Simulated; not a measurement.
# TiCo3 (Pm-3m): further runs

One crystal, TiCo3, is run at these levels: LDA, PBEsol, r2SCAN, HSE06; tasks: projected density of states.

All numbers are computed with an electronic-structure code; they aren't measurements. Logs are shortened: lines on timing, memory, paths and dates and some standing lists are left out, and cuts for length are marked.

## (1) The structure

Symmetry: Pm-3m, No. 221, cubic system. Conventional cell: a = 3.571 Å, b = 3.571 Å, c = 3.571 Å, α = 90.00°, β = 90.00°, γ = 90.00°. Co (site symmetry 4/mmm) is surrounded by 8 Co at 2.53 Å and 4 Ti at 2.53 Å. Ti (site symmetry m-3m) is surrounded by 12 Co at 2.53 Å.

## (2) Projected density of states, LDA, collinear spin, ferromagnetic start

input.yaml reads:

```yaml
crystal:
  lattice:
    - [3.571, 0.0, 0.0]
    - [0.0, 3.571, 0.0]
    - [0.0, 0.0, 3.571]
  atoms:
    - { symbol: Co, position: [0.5, 0.5, 0.0], spin: 2.0 }
    - { symbol: Co, position: [0.5, 0.0, 0.5], spin: 2.0 }
    - { symbol: Co, position: [0.0, 0.5, 0.5], spin: 2.0 }
    - { symbol: Ti, position: [0.0, 0.0, 0.0], spin: 1.0 }
hamiltonian:
  xc: lda
  pseudopotentials: { kind: paw }
magnetization:
  spin_polarized: true
kpoints:
  mp_grid: { grid: [4, 4, 4] }
scf:
  occupations: { method: fermi_dirac, width: 0.05 }
  n_extra_bands: 10
output:
  forces: true
  stress: true
  eigenvalues: true
  dos: { projected: true, de: 0.05, nscf_kmesh: { grid: [6, 6, 6] } }
  write_density: true
  write_potential: true
  elf: true
  volumetric_format: npy
```

Potentials or basis: built-in PAW.

The run is started by

```bash
dft run input.yaml --threads 2 --pin off --max-ram 5632MiB --backend cpu --events-out ev --progress --plain --runs-dir out
```

The log of the run:

```text
Warning: RAYON_NUM_THREADS=2 ignored (pool sized by the plan → 2); use --threads N
scf.n_extra_bands = 10 over 32 filled bands (N_el = 63.0): the run solves 42 bands
Engine: dft, x86_64-unknown-linux-gnu
Pseudopotentials: kind: paw
Pseudopotential: Co, paw, valence charge 17, recommended cutoff 420 eV (normal), Co.paw
Pseudopotential: Ti, paw, valence charge 12, recommended cutoff 420 eV (normal), Ti.paw
Functional definition: SPW92
  exchange = slater_x
  correlation = pw_c
Crystal: 4 atoms, lattice volume = 45.538 Å³
Basis set: ecut = 420 eV, 895 PW (Γ)
Bands: 42, of which v1, the nominal top of the filled ones, is band 32 counted from 1 (31 counted from 0)
Symmetry: 48 space group operations
Space group: Pm-3m (ITA 221), of the structure as read, at distance tolerance 3.6e-5 Å
Magnetic group: BNS 221.92 (UNI 1594), of the structure as read, at distance tolerance 3.6e-5 Å
k-points: 10 of 64
Non-local potential: Co, projectors of the file, l = 0: 3, l = 1: 2, l = 2: 3, l = 3: 1
Non-local potential: Ti, projectors of the file, l = 0: 3, l = 1: 2, l = 2: 3, l = 3: 1
PAW form: soft (Blöchl's): semilocal exchange-correlation on the pseudo side does not see the compensation charge
PAW frozen core: Co, regenerated for the run's functional, and the local potential with it (the file was generated under x = pbe(κ = 0.804, μ = 0.2195149727645171), c = pbe(β = 0.06672455060314922))
PAW frozen core: Ti, regenerated for the run's functional, and the local potential with it (the file was generated under x = pbe(κ = 0.804, μ = 0.2195149727645171), c = pbe(β = 0.06672455060314922))
PAW one-centre angular grid: Co, 590 points (default); XC on 64 Gauss nodes
PAW one-centre angular grid: Ti, 590 points (default); XC on 64 Gauss nodes
Initial density: superposition of atomic densities (chi_scale 0.1, normalization cell)
Starting moments: Σ|m| = 7 μB on 4 of 4 sites
Initial wavefunctions: pseudopotential atomic-orbital guess
Functional: x = slater, c = lda
SCF iter   1: F=—  HF=-17640.569009 eV  |F-HF|=—  |Δ(HF+E_count)|=         —  Δρ=2.23e-1 (↑2.23e-1 ↓9.17e-2)  dr2=5.98e0  dr2_m=9.74e0  M=1.739 μB ∫|m|=2.190 μB  β_m=0.30  ethr=3.10e-3  ⟨swp⟩=5.2  Hψ=2664  notcnv=0  defer=2
Mixer restart at iter 1: flushing history
preconditioner: auto → Kerker (q_TF=auto, 2.880 Å⁻¹)  [metal: Δε(μ)=0.010 eV  Ē_g=11.346 eV  σ=0.050 eV  W_gap=0.05  n_scr=18 (ndim 8)  ℏωp=33.5 eV  f_vac=0.000  D(μ)=7.21/eV (n_scr^D=122)]
spin=Collinear: Kerker preconditioning applied to the charge; magnetization (m = ρ↑ − ρ↓) channel mixes plain (no charge-response kernel on spin).
SCF iter   2: F=—  HF=-17637.532694 eV  |F-HF|=—  |Δ(HF+E_count)|=    3.04e0  Δρ=8.67e-2 (↑8.67e-2 ↓6.49e-2)  dr2=8.58e-1  dr2_m=2.24e0  M=2.494 μB ∫|m|=3.093 μB  β_m=0.40  ethr=3.10e-3  ⟨swp⟩=2.0  Hψ=1440  notcnv=0  defer=42
SCF iter   3: F=—  HF=-17638.763167 eV  |F-HF|=—  |Δ(HF+E_count)|=    1.23e0  Δρ=4.50e-2 (↑4.04e-2 ↓4.50e-2)  dr2=2.73e-1  dr2_m=7.16e-1  M=2.369 μB ∫|m|=2.981 μB  β_m=0.63  ethr=1.36e-3  ⟨swp⟩=3.0  Hψ=1499  notcnv=0  defer=44
SCF iter   4: F=—  HF=-17639.999013 eV  |F-HF|=—  |Δ(HF+E_count)|=         —  Δρ=6.09e-2 (↑4.92e-2 ↓6.09e-2)  dr2=1.19e-1  dr2_m=1.25e0  M=1.048 μB ∫|m|=1.616 μB  β_m=0.63  ethr=4.33e-4  ⟨swp⟩=3.0  Hψ=1488  notcnv=0  defer=44
Mixer restart at iter 4: flushing history
SCF iter   5: F=—  HF=-17639.929740 eV  |F-HF|=—  |Δ(HF+E_count)|=   6.93e-2  Δρ=3.56e-2 (↑3.56e-2 ↓3.41e-2)  dr2=1.47e-2  dr2_m=4.98e-1  M=0.805 μB ∫|m|=1.266 μB  β_m=0.82  ethr=1.88e-4  ⟨swp⟩=2.1  Hψ=1204  notcnv=0  defer=42
SCF iter   6: F=—  HF=-17639.926057 eV  |F-HF|=—  |Δ(HF+E_count)|=   3.68e-3  Δρ=9.96e-3 (↑3.31e-3 ↓9.96e-3)  dr2=1.33e-2  dr2_m=1.37e-2  M=0.393 μB ∫|m|=0.619 μB  β_m=0.80  ethr=2.34e-5  ⟨swp⟩=2.4  Hψ=1699  notcnv=0  defer=42
SCF iter   7: F=—  HF=-17639.917981 eV  |F-HF|=—  |Δ(HF+E_count)|=   8.08e-3  Δρ=1.37e-2 (↑1.37e-2 ↓2.29e-3)  dr2=5.67e-2  dr2_m=2.14e-2  M=0.243 μB ∫|m|=0.393 μB  β_m=0.80  ethr=2.12e-5  ⟨swp⟩=2.0  Hψ=1710  notcnv=0  defer=42
SCF iter   8: F=—  HF=-17639.905236 eV  |F-HF|=—  |Δ(HF+E_count)|=   1.27e-2  Δρ=5.28e-3 (↑1.46e-3 ↓5.28e-3)  dr2=5.40e-3  dr2_m=3.94e-3  M=0.111 μB ∫|m|=0.177 μB  β_m=0.90  ethr=2.12e-5  ⟨swp⟩=2.1  Hψ=1721  notcnv=0  defer=42
SCF iter   9: F=—  HF=-17639.908182 eV  |F-HF|=—  |Δ(HF+E_count)|=   2.95e-3  Δρ=3.62e-3 (↑1.15e-3 ↓3.62e-3)  dr2=2.09e-3  dr2_m=2.28e-3  M=0.080 μB ∫|m|=0.127 μB  β_m=0.95  ethr=8.57e-6  ⟨swp⟩=2.0  Hψ=1422  notcnv=0  defer=42
SCF iter  10: F=—  HF=-17639.908243 eV  |F-HF|=—  |Δ(HF+E_count)|=   6.07e-5  Δρ=1.23e-3 (↑7.57e-4 ↓1.23e-3)  dr2=1.59e-4  dr2_m=3.95e-4  M=0.035 μB ∫|m|=0.055 μB  β_m=0.97  ethr=3.32e-6  ⟨swp⟩=1.5  Hψ=1006  notcnv=0  defer=42
SCF iter  11: F=—  HF=-17639.908188 eV  |F-HF|=—  |Δ(HF+E_count)|=   5.48e-5  Δρ=2.59e-4 (↑2.53e-4 ↓2.59e-4)  dr2=1.05e-4  dr2_m=7.14e-7  M=-0.000 μB ∫|m|=0.001 μB  β_m=0.84  ethr=2.52e-7  ⟨swp⟩=2.0  Hψ=1288  notcnv=0  defer=42
SCF iter  12: F=—  HF=-17639.908202 eV  |F-HF|=—  |Δ(HF+E_count)|=   1.43e-5  Δρ=8.56e-5 (↑8.56e-5 ↓6.12e-5)  dr2=8.52e-6  dr2_m=3.35e-7  M=0.002 μB ∫|m|=0.003 μB  β_m=0.92  ethr=1.67e-7  ⟨swp⟩=2.0  Hψ=1119  notcnv=0  defer=42
SCF iter  13: F=—  HF=-17639.908203 eV  |F-HF|=—  |Δ(HF+E_count)|=   1.26e-6  Δρ=2.61e-5 (↑2.61e-5 ↓1.06e-5)  dr2=2.02e-7  dr2_m=1.23e-7  M=0.001 μB ∫|m|=0.002 μB  β_m=0.92  ethr=1.35e-8  ⟨swp⟩=2.0  Hψ=1168  notcnv=0  defer=42
SCF iter  14: F=—  HF=-17639.908203 eV  |F-HF|=—  |Δ(HF+E_count)|=   2.80e-9  Δρ=9.42e-6 (↑9.42e-6 ↓3.98e-6)  dr2=1.01e-8  dr2_m=1.68e-8  M=0.000 μB ∫|m|=0.000 μB  β_m=0.96  ethr=3.21e-10  ⟨swp⟩=2.0  Hψ=1111  notcnv=0  defer=42
SCF iter  15: F=—  HF=-17639.908203 eV  |F-HF|=—  |Δ(HF+E_count)|=  3.78e-10  Δρ=1.21e-6 (↑1.17e-6 ↓1.21e-6)  dr2=3.50e-9  dr2_m=4.54e-11  M=-0.000 μB ∫|m|=0.000 μB  β_m=0.98  ethr=1.61e-11  ⟨swp⟩=2.1  Hψ=1271  notcnv=0  defer=42
SCF iter  16: F=-17639.908203 eV  HF=-17639.908203 eV  |F-HF|=6.91e-9  |Δ(HF+E_count)|=  6.15e-10  Δρ=2.12e-6 (↑1.81e-6 ↓2.12e-6)  dr2=7.47e-9  dr2_m=1.22e-11  M=0.000 μB ∫|m|=0.000 μB  ethr=5.56e-12  ⟨swp⟩=10.4  Hψ=4514  notcnv=0
SCF 1 converged in 16 iterations: F = -17639.908203 eV  dr2 = 7.47e-9
WARN: the starting moments were not kept: the SCF closed with an absolute magnetisation of 5.4e-5 μB, where they sum to 7 μB in size (4 sites). That is at most 0.1 of that sum. Measured as dr2_m measures the in/out step, that magnetisation stands 1.8e-9 eV from none, at or under the dr2_threshold of 1.0e-7 eV: it is no larger than a step whose dr2_m would equal this threshold. The system may hold no moment; this SCF shows only that its start led to no more than that. To try another start: raise the starting moments (crystal.atoms[].spin, magnetization.per_species, magnetization.initial_magnetization, or on a non-collinear deck that types none of these the spinor_matrix: blocks that start its atoms; where the total moment is fixed, keep their sum and leave initial_magnetization as it is; typed ones take the place of any that the run laid by itself, positive ones on a crystal's lanthanoids without a Hubbard term where scf.initial_density.shell_occupations: [] is typed) or, if the notice of its spin-set hold's release reads "site moments contracting" or "site moments show no strong build", lengthen the hold (scf.mixing.spin_hold: { on: { confirm: 4 } }). Each may lead to a state that holds a moment. A second SCF, from the converged charge density, with the starting moments and any scf.initial_density.shell_occupations laid on it anew, would have followed, and was not run: the deck does not ask for one (magnetization.retry_lost_moments is false, the default). To let it run, set magnetization.retry_lost_moments: true and run the deck again, where that key's refused combinations let it; where memory then withholds it, that run's warning says so.
NSCF: frozen V_eff on 20 k-points
SCF converged after 16 iterations
Magnetization: 0.0000 μB (31.5000 up, 31.5000 down)
Absolute magnetization: 0.0001 μB (∫|ρ↑−ρ↓|, with the PAW one-centre terms)
Spin contamination: 0.0000 ħ² per cell (⟨S²⟩ above its minimum at these occupations)
Per-site moments (μB) at R_I (Å): [(1.4905499895068855e-5, 1.0415948051920791), (1.4905499895080426e-5, 1.0415948051920791), (1.4905499895087102e-5, 1.0415948051920791), (-5.614913941233357e-6, 1.0415948051920791)]
Free energy (F): -17639.908203 eV
Harris-Foulkes:  -17639.908203 eV  (|F-HF|=6.91e-9)
Internal energy: -17639.870328 eV  (E = F + TS)
E sigma→0 (E₀):  -17639.889265 eV
Entropy (-TS):   -0.037876 eV (-9.469 meV/atom)
Fermi energy:    17.883036 eV
--- Per-component energies (eV) ---
  E_band       = -841.941963
  E_kinetic    = 1645.294763
  E_local      = -9478.150610  (includes V_loc(G=0)·N_el)
  E_nonlocal   = 1384.588916
  E_hartree    = 3992.784520
  E_xc         = -573.085166
  E_vxc        = -740.169144  (∫ρ·V_xc dr)
  E_paw        = -5355.322042  (= ΣΔE_a)
  E_vpaw       = -1639.068621  (= ΣTr[D̂ρ^β])
  E_aug_tail   = 0.000189  (compensation charges beyond the density's cutoff)
  E_ewald      = -9257.561599
  E_core_change = 1.580702  (= ΣΔE_core)
  E_smearing   = -0.037876  (= −TS)
  E_closure    = 0.000000  (closes the sum)
  Σ components = -17639.908203   (vs F -17639.908203, Δ=0.00e0)
--- Forces (eV/Å), atoms counted from 1 ---
  atom   1  Co     0.00000000     0.00000000    -0.00000000
  atom   2  Co     0.00000000    -0.00000000    -0.00000000
  atom   3  Co     0.00000000    -0.00000000     0.00000000
  atom   4  Ti    -0.00000000     0.00000000     0.00000000
  max |Σ_I F_I| component: 4.09e-28 eV/Å
--- Stress (GPa, compression-positive) ---
      -15.899091       0.000000       0.000000
        0.000000     -15.899091       0.000000
        0.000000       0.000000     -15.899091
  P = ⅓ Tr σ = -15.8991 GPa (-158.991 kbar)
--- Band table (eV; the first three rows and the last of 20) ---
  k-point 0 ↑: bands = ["-76.0007", "-75.9530", "-75.9530", "-39.7786", "-39.7786", "-39.7786", "-39.6306", "-39.6306", "-39.6306", "-39.5795", "-39.5795", "-39.5795", "-37.8823", "-14.4623", "-14.4623", "-14.4623", "9.8630", "13.5766", "13.5766", "14.0153", "14.4130", "14.4130", "14.4130", "16.6483", "16.6483", "16.6483", "17.8191", "17.8191", "18.3412", "18.5573", "18.5573", "18.5573", "20.4527", "20.4527", "21.2015", "21.2015", "21.2015", "21.4279", "21.4279", "21.4279", "29.4786", "29.4786"]
  k-point 1 ↑: bands = ["-75.9945", "-75.9591", "-75.9530", "-39.7636", "-39.7636", "-39.7546", "-39.6360", "-39.6360", "-39.6318", "-39.6138", "-39.5890", "-39.5890", "-37.8716", "-14.4976", "-14.4641", "-14.4641", "10.6853", "13.7732", "14.0678", "14.3445", "14.6981", "14.7654", "14.7654", "16.3148", "16.8467", "16.8467", "17.4705", "17.4705", "17.4912", "17.8467", "18.0288", "18.4607", "18.5580", "19.8469", "19.8469", "20.1400", "20.7681", "21.3811", "23.9274", "23.9274", "29.1394", "29.2443"]
  k-point 2 ↑: bands = ["-75.9846", "-75.9688", "-75.9530", "-39.7446", "-39.7446", "-39.6986", "-39.6798", "-39.6465", "-39.6465", "-39.6330", "-39.5973", "-39.5973", "-37.8609", "-14.5327", "-14.4659", "-14.4659", "12.5388", "12.8917", "14.7544", "14.8312", "15.2437", "15.7195", "15.7490", "15.7490", "15.8425", "15.8425", "16.8364", "17.1504", "17.3134", "17.3134", "17.3849", "17.9783", "18.5587", "19.0976", "19.0976", "19.8393", "20.3610", "21.3375", "27.1415", "27.1415", "27.3933", "27.3933"]
  k-point 9 ↓: bands = ["-75.9686", "-75.9686", "-75.9686", "-39.8641", "-39.7345", "-39.7345", "-39.7345", "-39.6145", "-39.6145", "-39.5629", "-39.5629", "-39.5629", "-37.8722", "-14.5041", "-14.5041", "-14.5041", "13.5209", "13.5209", "13.5209", "14.3469", "16.2348", "16.2348", "16.2348", "16.6335", "16.6335", "16.6335", "16.9541", "16.9541", "17.8348", "18.3538", "18.3538", "18.3538", "18.7415", "18.7415", "18.7415", "20.0758", "20.0758", "20.0758", "21.0576", "21.0576", "26.2424", "26.2424"]
```

Wall time 4.3 s (2 threads of Intel Xeon Platinum 8375C at 2.90GHz (Ice Lake), shared host); peak memory 0.45 GiB.

What came out:

| Property | Result |
| --- | --- |
| Free energy | -17639.9082 eV |
| Pressure | -15.9 GPa |
| Band gap on the k mesh | none (metal or under the smearing width) |
| Net moment | 0.00 μB per cell |
| Absolute moment | 0.00 μB per cell |
| Density of states at the Fermi level | 5.75 states/eV per cell |

States per cell in windows of 0.5 eV (zero at the Fermi level; states under -8 eV left out):
```
from (eV)    up  down  Co 3d up  Co 3d down  Ti 3d up  Ti 3d down  Co 4s up  Co 4s down
     -8.0  0.02  0.02      0.00        0.00      0.00        0.00      0.01        0.01
     -7.5  0.06  0.06      0.00        0.00      0.00        0.00      0.03        0.03
     -7.0  0.08  0.08      0.00        0.00      0.00        0.00      0.05        0.05
     -6.5  0.11  0.11      0.00        0.00      0.00        0.00      0.07        0.07
     -6.0  0.15  0.15      0.01        0.01      0.01        0.01      0.10        0.10
     -5.5  0.20  0.20      0.03        0.03      0.01        0.01      0.13        0.13
     -5.0  0.26  0.26      0.05        0.05      0.03        0.03      0.14        0.14
     -4.5  0.58  0.58      0.24        0.24      0.10        0.10      0.17        0.17
     -4.0  0.95  0.95      0.52        0.52      0.16        0.16      0.19        0.19
     -3.5  1.54  1.54      1.18        1.18      0.19        0.19      0.08        0.08
     -3.0  1.68  1.68      1.42        1.42      0.16        0.16      0.02        0.02
     -2.5  1.31  1.31      1.12        1.12      0.11        0.11      0.03        0.03
     -2.0  2.21  2.21      1.90        1.90      0.15        0.15      0.07        0.07
     -1.5  2.21  2.21      1.88        1.88      0.21        0.21      0.05        0.05
     -1.0  2.47  2.47      2.15        2.15      0.19        0.19      0.04        0.04
     -0.5  1.89  1.89      1.57        1.57      0.16        0.16      0.04        0.04
      0.0  1.05  1.05      0.98        0.98      0.04        0.04      0.01        0.01
      0.5  0.18  0.18      0.12        0.12      0.02        0.02      0.01        0.01
      1.0  0.19  0.19      0.06        0.06      0.09        0.09      0.01        0.01
      1.5  2.41  2.41      0.86        0.86      1.27        1.27      0.16        0.16
      2.0  1.11  1.11      0.37        0.37      0.63        0.63      0.08        0.08
      2.5  0.61  0.61      0.10        0.10      0.43        0.43      0.04        0.04
      3.0  0.56  0.56      0.09        0.09      0.35        0.35      0.07        0.07
      3.5  0.22  0.22      0.03        0.03      0.10        0.10      0.03        0.03
      4.0  0.16  0.16      0.02        0.02      0.06        0.06      0.02        0.02
      4.5  0.35  0.35      0.04        0.04      0.11        0.11      0.05        0.05
      5.0  0.38  0.38      0.04        0.04      0.10        0.10      0.06        0.06
      5.5  0.35  0.35      0.03        0.03      0.07        0.07      0.05        0.05
      6.0  0.28  0.28      0.02        0.02      0.04        0.04      0.04        0.04
      6.5  0.20  0.20      0.01        0.01      0.02        0.02      0.03        0.03
      7.0  0.15  0.15      0.01        0.01      0.01        0.01      0.02        0.02
      7.5  0.05  0.05      0.00        0.00      0.00        0.00      0.00        0.00
```

Caveat: the k mesh is coarse (spacing up to 0.44 Å⁻¹), so the values aren't converged; the starting moments collapsed, and a magnetic state may lie lower; the PAW data sets come from PBE, with cores solved anew for the run's functional, which leaves a small shift of forces and pressure; the starting moments weren't kept.

## (3) Projected density of states, PBEsol, collinear spin, ferromagnetic start

input.yaml: that of step 2 with these lines changed.

```diff
@@ -11,3 +11,3 @@
 hamiltonian:
-  xc: lda
+  xc: pbesol
   pseudopotentials: { kind: paw }
@@ -25,5 +25 @@
   dos: { projected: true, de: 0.05, nscf_kmesh: { grid: [6, 6, 6] } }
-  write_density: true
-  write_potential: true
-  elf: true
-  volumetric_format: npy
```

Potentials or basis: built-in PAW.

The run is started by

```bash
dft run input.yaml --threads 2 --pin off --max-ram 5632MiB --backend cpu --events-out ev --progress --plain --runs-dir out
```

Run time: 7.5 s. Hardware: 2 threads of Intel Xeon Platinum 8375C at 2.90GHz (Ice Lake), shared host; peak memory 0.48 GiB.

The run converged. Its results:

```yaml
Free_energy: -17754.0405 eV
Pressure: -8.6 GPa
Band_gap_on_the_k_mesh: none (metal or under the smearing width)
Net_moment: 0.53 μB per cell
Absolute_moment: 0.82 μB per cell
Site_moments: Co +0.22; Ti -0.08 μB
Density_of_states_at_the_Fermi_level: 5.26 states/eV per cell
```

Levels at points of the mesh, in eV from the Fermi level:
Spin up:
| k point | band 30 | band 31 | band 32 | band 33 | band 34 | band 35 |
| --- | --- | --- | --- | --- | --- | --- |
| (0.00, 0.00, 0.00) | 0.58 | 0.58 | 0.58 | 2.52 | 2.52 | 3.25 |
| (0.00, 0.00, -0.50) | -0.67 | -0.66 | -0.06 | 0.58 | 1.22 | 1.22 |
| (0.00, -0.50, -0.50) | -0.94 | -0.94 | -0.47 | -0.46 | 1.74 | 1.74 |
| (-0.50, -0.50, -0.50) | 0.34 | 0.34 | 0.34 | 0.76 | 0.76 | 0.76 |
Spin down:
```
              k point  band 29  band 30  band 31  band 32  band 33  band 34
   (0.00, 0.00, 0.00)     0.63     0.80     0.80     0.80     2.63     2.63
  (0.00, 0.00, -0.50)    -0.49    -0.49    -0.36     0.23     0.80     1.22
 (0.00, -0.50, -0.50)    -0.73    -0.68    -0.68    -0.30    -0.26     1.74
(-0.50, -0.50, -0.50)    -0.14     0.61     0.61     0.61     0.74     0.74
```

States per cell in windows of 1 eV (zero at the Fermi level; states under -8 eV left out):
```csv
from (eV),up,down,Co 3d up,Co 3d down,Ti 3d down,Ti 3d up,Co 4s up,Co 4s down
-8.0,0.09,0.09,0.00,0.00,0.00,0.00,0.05,0.05
-7.0,0.21,0.20,0.01,0.01,0.00,0.00,0.13,0.13
-6.0,0.37,0.36,0.04,0.04,0.02,0.02,0.24,0.24
-5.0,1.00,0.85,0.39,0.28,0.14,0.16,0.34,0.32
-4.0,2.64,2.33,1.92,1.55,0.36,0.34,0.23,0.27
-3.0,3.04,2.95,2.61,2.46,0.29,0.25,0.05,0.05
-2.0,4.52,4.35,3.87,3.69,0.37,0.36,0.12,0.11
-1.0,4.10,4.36,3.52,3.72,0.36,0.30,0.08,0.08
0.0,1.01,1.47,0.89,1.33,0.07,0.06,0.02,0.02
1.0,2.81,2.44,0.98,0.90,1.26,1.45,0.21,0.15
2.0,1.49,1.89,0.35,0.56,1.11,0.98,0.09,0.13
3.0,0.80,0.77,0.11,0.12,0.44,0.48,0.10,0.10
4.0,0.53,0.53,0.06,0.06,0.17,0.18,0.07,0.07
5.0,0.73,0.73,0.06,0.07,0.16,0.17,0.11,0.11
6.0,0.47,0.48,0.03,0.03,0.06,0.06,0.07,0.07
7.0,0.19,0.19,0.01,0.01,0.01,0.01,0.02,0.02
```

Caveat: the k mesh is coarse (spacing up to 0.44 Å⁻¹), so the values aren't converged; the PAW data sets come from PBE, with cores solved anew for the run's functional, which leaves a small shift of forces and pressure; the starting moments weren't kept.

(Part 1 of 2 ends here.)
